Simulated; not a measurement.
BeCo:

```
Co Be
1.0
     2.60600    0.00000    0.00000
     0.00000    2.60600    0.00000
     0.00000    0.00000    2.60600
Co Be
1 1
Direct
  0.50000 0.50000 0.50000
  0.00000 0.00000 0.00000
```

Alike in all runs: program unnamed; functional PBE; potentials or basis built-in PAW; cutoff 420 eV (not typed: the program's choice for these potentials); k mesh 10 × 10 × 10; occupations fermi-dirac, width 0.05 eV.

The same cell was started in several ways:

| start | free energy over the lowest (meV/atom) | net moment (μB) | site or absolute moments (μB) | gap |
| --- | --- | --- | --- | --- |
| collinear spin, ferromagnetic start of up to 2 μB | 0.0 | 0.42 | Co +0.44; Be -0.02 | none (metal or under the smearing width) |
| collinear spin, random start of up to 0.4 μB | 0.0 | -0.42 | Co -0.44; Be +0.02 | none (metal or under the smearing width) |
| no spin polarisation | 2.9 | - | - | none (metal or under the smearing width) |

Allowing spin polarisation gains 3 meV/atom. A still lower state may exist.

Run times: 3 timed runs behind this (PBE single point; inputs of 2 atoms) took 0.64 to 1.7 s of wall time each, on 2 threads of Intel Xeon Platinum 8375C (Ice Lake). The hosts were shared with other jobs. The program was a development build.
